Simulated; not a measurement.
Relaxation of SnPt

Computed with DFT PBEsol, scalar-relativistic, plane waves, PAW. Run with 420 eV cutoff, 12×12×8 k-mesh, Gaussian smearing of 0.10 eV, no spin polarisation.

What was changed: relaxed at 40 GPa.

Spin–orbit coupling is left out, which can shift energies with elements as heavy as these.

Other phases may be more stable at this pressure.

Command:

```bash
dft run input.yaml --threads 1 --pin off --max-ram 2560MiB --backend cpu --events-out ev --progress --plain --runs-dir out
```

Input:

```yaml
crystal:
  lattice:
    - [3.861549078, 0.0, 0.0]
    - [-1.930774539, 3.3441995995, 0.0]
    - [0.0, 0.0, 5.173642804]
  atoms:
    - { symbol: Sn, position: [0.3333333333, 0.6666666667, 0.25] }
    - { symbol: Sn, position: [0.6666666667, 0.3333333333, 0.75] }
    - { symbol: Pt, position: [0.0, 0.0, 0.0] }
    - { symbol: Pt, position: [0.0, 0.0, 0.5] }
basis:
  ecutwfc: 420
kpoints:
  mp_grid: { grid: [12, 12, 8] }
hamiltonian:
  xc: pbesol
scf:
  occupations: { method: gaussian, width: 0.1 }
output:
  forces: true
  stress: true
  eigenvalues: true
relax:
  adjacent_minimum: "off"
  f_tol: 0.008
  max_steps: 50
  cell: { stress_tol: 0.08, p_target: 40.0 }
```

F is the free energy. Steps run on the plane waves of an earlier cell, but the last one, and at times one on the way, on a freshly chosen basis, so a repeated geometry can differ a little in energy. The relaxation lowers the enthalpy F + PV at the target pressure, so F itself can rise.

At step 2 F + PV rises: a step can overshoot before the optimiser corrects it.

Steps:

```csv
step,F − F(1) (eV),largest force component (eV/Å),V (Å³/atom),P (GPa)
1,0.0000,0.000,16.703,42.70
2,-0.3586,0.000,17.077,34.80
3,-0.1339,0.000,16.828,39.80
4,-0.1252,0.000,16.820,39.99
5,-0.1257,0.000,16.820,39.99
```

Relaxed structure:

```cif
data_structure
_symmetry_space_group_name_H-M 'P 1'
_symmetry_Int_Tables_number 1
_cell_length_a 3.8566
_cell_length_b 3.8566
_cell_length_c 5.2232
_cell_angle_alpha 90.000
_cell_angle_beta 90.000
_cell_angle_gamma 120.000
_cell_volume 67.28
loop_
_atom_site_label
_atom_site_type_symbol
_atom_site_fract_x
_atom_site_fract_y
_atom_site_fract_z
_atom_site_occupancy
Sn1 Sn 0.33333 0.66667 0.25000 1
Sn2 Sn 0.66667 0.33333 0.75000 1
Pt1 Pt 0.00000 0.00000 0.00000 1
Pt2 Pt 0.00000 0.00000 0.50000 1
```

Symmetry: P6_3/mmc, No. 194, hexagonal system. Conventional cell: a = 3.857 Å, b = 3.857 Å, c = 5.223 Å, α = 90.00°, β = 90.00°, γ = 120.00°. Around Sn (site symmetry -6m2) lie 6 Pt at 2.58 Å. Pt (site symmetry -3m) is surrounded by 6 Sn at 2.58 Å and 2 Pt at 2.61 Å.

The run converged. Time: 100 s on 1 thread of Arm Neoverse N1 (shared host), peak memory 0.47 GiB.